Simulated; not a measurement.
# MgSc: what symmetry allows forces and stress to be

```
Mg Sc
1.0
     5.51710    0.00000    0.00000
     0.00000    3.49560    0.00000
     0.00000    0.00000    5.47205
Mg Sc
2 2
Direct
  0.75000 0.49362 0.78103
  0.25000 0.49362 0.21897
  0.75000 0.00638 0.29555
  0.25000 0.00638 0.70445
```

The calculation used an electronic-structure code, DFT PBEsol, scalar-relativistic, plane waves, PAW.

Plane waves to 420 eV, a k mesh through Γ of 8×12×8 on the computed 4-atom cell and Gaussian smearing (0.10 eV); no spin polarisation.

This distorted cell has space group Pma2, with 4 operations.

Question: Without a calculation: in which directions can each atom feel a force?

Answer: A force must be left unchanged by every operation that keeps its atom in place, so it lies in the space that those operations leave fixed. Atoms that the group maps onto each other feel forces of one size.
| atom | site symmetry | operations at the site | equivalent to atom | allowed force (Cartesian) |
| --- | --- | --- | --- | --- |
| Mg1 | m.. | 2 | 1 | in the plane normal to (1.00, 0.00, 0.00) |
| Mg2 | m.. | 2 | 1 | in the plane normal to (1.00, 0.00, 0.00) |
| Sc3 | m.. | 2 | 3 | in the plane normal to (1.00, 0.00, 0.00) |
| Sc4 | m.. | 2 | 3 | in the plane normal to (1.00, 0.00, 0.00) |

That leaves 4 independent force components of 12, tied by 1 condition that the forces sum to zero, so 3 remain. A relaxation in this cell that keeps the symmetry moves the atoms in these directions alone.

Question: And the stress tensor?

Answer: It must be invariant under the point group, which leaves 3 independent components: yz, xz, xy vanish.

Question: Do the computed values obey this?

Answer: Yes. Forces (eV/Å):
```
Mg1  0.000  0.109  0.146
Mg2  0.000  0.109 -0.146
Sc3  0.000 -0.109 -0.154
Sc4  0.000 -0.109  0.154
```

Stress (GPa, compression positive, xx yy zz yz xz xy): -7.02 -4.82 -5.05 0.00 0.00 0.00. The program imposes the same operations on density, forces and stress, so this confirms the analysis and is no independent test of the calculation.

The PBEsol single point behind this (4 atoms in its input) took 63 s on one thread (processor not recorded). Launch command: `dft run input.yaml --threads 1 --pin off --max-ram 1331MiB --backend cpu --events-out ev --progress --plain --runs-dir out`. The program was a development build.
